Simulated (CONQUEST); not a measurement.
AlAs:

```
As Al
1.0
     4.00279    0.00000    0.00000
     0.00000    4.00279    0.00000
     0.00000    0.00000    5.66080
As Al
2 2
Direct
  0.48721 0.99773 0.74956
  0.98721 0.49773 0.24956
  0.49869 0.50445 0.49266
  0.99869 0.00445 0.99266
```

The cell isn't the ideal one: atoms moved at random, drawn with an rms of 0.05 Å.

Base run:

| Property | Result |
| --- | --- |
| Program | CONQUEST 1.3 |
| Functional | PBE |
| Potentials or basis | PseudoDojo NC PBE, DZP, multi-site functions of range 3 bohr, grid cutoff 120 Ha |
| k mesh | 7 × 7 × 5 |
| Occupations | fermi-dirac, width 0.05 eV |
| Spin | no spin polarisation |

Its results: band gap on the k mesh 2.13 eV; pressure 3.6 GPa; largest force 1.070 eV/Å.

**Question.** After a change of settings the same cell gave: band gap on the k mesh 1.35 eV; pressure 6.6 GPa; largest force 0.785 eV/Å. Which change was it?
A. potentials or basis from PseudoDojo NC PBE, DZP, multi-site functions of range 3 bohr, grid cutoff 120 Ha to PseudoDojo NC PBE, SZP, grid cutoff 120 Ha
B. potentials or basis from PseudoDojo NC PBE, DZP, multi-site functions of range 3 bohr, grid cutoff 120 Ha to PseudoDojo NC PBE, DZP, multi-site functions of range 10 bohr, grid cutoff 120 Ha
C. potentials or basis from PseudoDojo NC PBE, DZP, multi-site functions of range 3 bohr, grid cutoff 120 Ha to PseudoDojo NC PBE, SZ, grid cutoff 120 Ha
D. potentials or basis from PseudoDojo NC PBE, DZP, multi-site functions of range 3 bohr, grid cutoff 120 Ha to PseudoDojo NC PBE, DZ, grid cutoff 120 Ha

**Answer.** A.

Caveats: an odd mesh through Γ misses points on the zone boundary, where band edges often lie; the basis of atomic orbitals isn't converged, which shifts pressures, moduli and gaps; multi-site functions contract the basis, which raises the energy a little and makes forces and stress less exact (some runs); the atomic basis is small (some runs); the box holds several primitive cells, so bands are folded and the points are those of the box's own zone (some runs).

Cost: 10 timed runs behind this (PBE single point) took 10 to 92 s of wall time each (median 41 s), on one thread of Intel Xeon Gold 6455B (Sapphire Rapids) or Intel Xeon Platinum 8559C (Emerald Rapids). Launch command: `Conquest`. The hosts were shared with other jobs.
